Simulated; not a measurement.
InP, space group P6_3mc, a calculation of the elastic constants

With the program, Python API.

Input file `inp.cif`:
```cif
data_InP
_cell_length_a 4.168111
_cell_length_b 4.168111
_cell_length_c 6.839990
_cell_angle_alpha 90.00000
_cell_angle_beta 90.00000
_cell_angle_gamma 120.00000
_symmetry_space_group_name_H-M 'P 1'
_symmetry_Int_Tables_number 1
loop_
_symmetry_equiv_pos_as_xyz
'x, y, z'
loop_
_atom_site_label
_atom_site_type_symbol
_atom_site_fract_x
_atom_site_fract_y
_atom_site_fract_z
In1 In    0.666667    0.333333    0.500196
In2 In    0.333333    0.666667    0.000196
P3 P    0.666667    0.333333    0.874805
P4 P    0.333333    0.666667    0.374805
```

Notebook, run cell by cell (the value of a cell's last expression is shown):

**Cell 1**
```python
import dft as az
from ase.io import read
import numpy as np
```

**Cell 2**
```python
atoms = read("inp.cif")
cell = az.Crystal.from_ase(atoms)
```

**Cell 3**
```python
cell.resolved().tree()["lattice"]
```
Output:
```text
((4.168111, 0.0, 0.0), (-2.084055499999999, 3.60969001179336, 0.0), (0.0, 0.0, 6.83999))
```

**Cell 4**
```python
setup = (
    cell.calculation()
    .functional("pbesol")
    .pseudopotentials("paw")
    .basis(320, xc_grid=1)  # a bare number is in eV
    .occupations("fixed")  # no smearing
    .mixing("anderson", beta=0.7)
    .scf(tolerance=1e-07, max_iterations=80)
    .kpoints(6, 6, 4)
)
out = setup.elastic("relaxed_ion", amplitude=0.01).run(threads=1)
elastic = out.elastic
```
Output:
```text
DeckWarning: the atoms were moved onto the symmetric positions of the space group found under crystal.symmetry.tolerance 1.0e-5 (fractional; no operation is sought that the atoms, as they stand in a round, miss by more than twice it, and no atom is moved by as much as it), and the run uses the moved positions. Before a round's move an operation carried an atom to 4.17e-6 Å from where it should [...]
DeckWarning: basis.ecutwfc = 320 eV is below the records' recommended 420 eV, and the density's cutoff is lower with it unless basis.ecutrho_ratio is high enough to keep the records' density cutoff: compare with a run at a higher cutoff
DeckWarning: elastic: scf.convergence.dr2_threshold = 1e-7 eV (typed) is looser than the 1.6e-9 eV advised at elastic.amplitude = 1e-2. Elastic constants divide stress differences by the amplitude, so a small SCF error in a stress becomes a large one in a constant, unseen in the output: at amplitude 2e-3 the clamped-ion constants of small cells erred by tens of per cent at 1e-7 eV and about one [...]
```

**Cell 5**
```python
print(np.array2string(np.round(elastic.c_gpa, 1) + 0.0, suppress_small=True))
print("Voigt stress of the unstrained cell (GPa, tension positive):", np.round(elastic.sigma0_gpa, 3) + 0.0)
print("smallest eigenvalue of C:", round(elastic.stability.min_eigenvalue_gpa, 1), "GPa; stable:", elastic.stability.stable)
# averaged moduli need a positive definite tensor
if elastic.stability.min_eigenvalue_gpa > 0:
    m = elastic.moduli
    anisotropy = 5 * m.g_voigt_gpa / m.g_reuss_gpa + m.k_voigt_gpa / m.k_reuss_gpa - 6
    print(f"Voigt K {m.k_voigt_gpa:.1f} G {m.g_voigt_gpa:.1f}; Reuss K {m.k_reuss_gpa:.1f} G {m.g_reuss_gpa:.1f}; universal anisotropy index {anisotropy:.3f}")
    S = np.linalg.inv(elastic.c_gpa)
    print("Young modulus along x, y, z (GPa):", np.round(1 / np.diag(S)[:3], 1))
    print("linear compressibility along x, y, z (1/TPa):", np.round(1000 * S[:3, :3].sum(axis=1), 2))
```
Output:
```text
[[107.8  44.5  32.8   0.    0.    0. ]
 [ 44.5 107.8  32.8   0.    0.    0. ]
 [ 32.8  32.8 124.4   0.    0.    0. ]
 [  0.    0.    0.   26.3   0.    0. ]
 [  0.    0.    0.    0.   26.3   0. ]
 [  0.    0.    0.    0.    0.   31.7]]
Voigt stress of the unstrained cell (GPa, tension positive): [0.793 0.793 0.864 0.    0.    0.   ]
smallest eigenvalue of C: 26.3 GPa; stable: True
Voigt K 62.2 G 32.2; Reuss K 62.2 G 31.0; universal anisotropy index 0.197
Young modulus along x, y, z (GPa): [ 86.2  86.2 110.3]
linear compressibility along x, y, z (1/TPa): [5.46 5.46 5.16]
```

Caveats:
- These settings explore the input space; cutoff and mesh may be short of convergence.
- The cutoff lies under the one recommended for these potentials.
- Under the recommended cutoff a pressure can be off by several GPa, even in sign.
- A positive definite tensor excludes instabilities under uniform strain alone; phonons elsewhere in the zone can still be imaginary.
- The structure comes from a database of computed cells and needn't be a stable or known phase.
- Warnings are shown shortened and without file and line.
- The constants belong to the cell that was strained; where it wasn't relaxed first it may be under stress.
- Hardware and time: 2.5 min on 1 thread of Arm Neoverse V2 (shared host), peak memory 0.47 GiB.

(A comment or docstring line of the script was reworded after the run, the code is as it ran; lines on the test bed's own set-up are left out of the output.)
